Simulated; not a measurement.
**SiO₂: the gap under strain, fitted and tested**

Plane-wave DFT, LDA, scalar-relativistic PAW potentials, cutoff 420 eV, no spin-orbit coupling; no spin polarisation. SiO₂ in space group I-42d, a structure that wasn't matched to a measured phase. Biaxial strain in the a-b plane; c and atoms relaxed (conventional cell); Kohn–Sham gaps sought over the whole zone.

| strain (%) | space group | gap (eV) |
| --- | --- | --- |
| -4.5 | I-42d | 5.986 |
| -3.0 | I-42d | 5.915 |
| -1.5 | I-42d | 5.841 |
| +0.0 | I-42d | 5.759 |
| +1.5 | I-42d | 5.680 |
| +3.0 | I-42d | ? |

Q: Fit the given gaps and predict the missing one.

A: Next to zero the slopes are -55 meV per % on the compressed side and -53 on the stretched side. No break shows at zero, so all given rows go into a parabola: E_g = 5.761 -0.0535 ε -0.00076 ε² eV (ε in %; scatter 1 meV). At +3.0 % this gives 5.594 eV; the run gave 5.596 eV, 2 meV away. The fit holds.

Cost: about 20 core-minutes for the runs cited, on Intel Xeon Platinum 8375C (Ice Lake) (shared hosts).

This form isn't the usual stable structure of the compound.